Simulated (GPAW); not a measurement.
A run of GPAW 26.7.0:

File run.py:

```python
import numpy as np
from ase import Atoms
from ase.dft.bandgap import bandgap
from ase.io import write
from gpaw import GPAW, PW, setup_paths
from gpaw.response.df import DielectricFunction

setup_paths.insert(0, '.')

atoms = Atoms(['In', 'In', 'P', 'P'],
              cell=[[4.1681106533, 0.0, 0.0],
                    [-2.0840553266, 3.6096897115, 0.0],
                    [0.0, 0.0, 6.83999007]],
              scaled_positions=[[0.3333333333, 0.6666666667, 0.00019625],
                                [0.6666666667, 0.3333333333, 0.50019625],
                                [0.3333333333, 0.6666666667, 0.37480475],
                                [0.6666666667, 0.3333333333, 0.87480475]],
              pbc=True)

calc = GPAW(mode=PW(450),
            xc='PBEsol',
            kpts={'size': (6, 6, 3), 'gamma': True},
            occupations={'name': 'fermi-dirac', 'width': 0.001},
            nbands=31,
            convergence={'density': 1e-06},
            maxiter=150,
            txt='gpaw.txt')
atoms.calc = calc
energy = atoms.get_potential_energy()
calc.write('gs.gpw')
write('result.traj', atoms)
print(f'Energy: {energy:.6f} eV')
print('Fermi level:', round(calc.get_fermi_level(), 4), 'eV')
print(f'Gap: {bandgap(calc)[0]:.4f} eV, direct: {bandgap(calc, direct=True)[0]:.4f} eV')

for size in [(9, 9, 5), (13, 13, 7)]:
    name = 'x'.join(str(n) for n in size)
    dense = calc.fixed_density(kpts={'size': size, 'gamma': True},
                               nbands=64, convergence={'bands': 58, 'eigenstates': 1e-7},
                               update_fermi_level=True, txt=f'dense-{name}.txt')
    dense.write(f'{name}.gpw', mode='all')
    df = DielectricFunction(f'{name}.gpw', frequencies=np.array([0.0]), hilbert=False, eta=0.001,
                            ecut=80, nbands=58, intraband=False, txt=f'df-{name}.txt')
    for xc in ['RPA', 'LR0.1', 'ALDA_X']:
        for direction in ['x', 'y', 'z', [0, 1, 1], [1, 0, 1], [1, 1, 0]]:
            e0, e = df.get_macroscopic_dielectric_constant(xc=xc, direction=direction)
            print(f'{name} {xc} {direction}: {e0:.4f} without, {e:.4f} with local fields')
```

Potentials or basis: PAW data sets generated in the run's folder for this functional, pw.

Run with:

```bash
$ gpaw-setup -f PBEsol In P
$ OMP_NUM_THREADS=1 python run.py
```

Hardware: 1 thread of Intel(R) Xeon(R) Platinum 8375C CPU @ 2.90GHz (Ice Lake), with other jobs on the host.

Question: Estimate the wall time of this run.

Answer: Run time: 13 min on 1 thread of Intel(R) Xeon(R) Platinum 8375C CPU @ 2.90GHz (Ice Lake), on a shared host, peak memory 2 GiB. Counts: scf iterations 38, plane waves 2253, bands 31, k points 17.
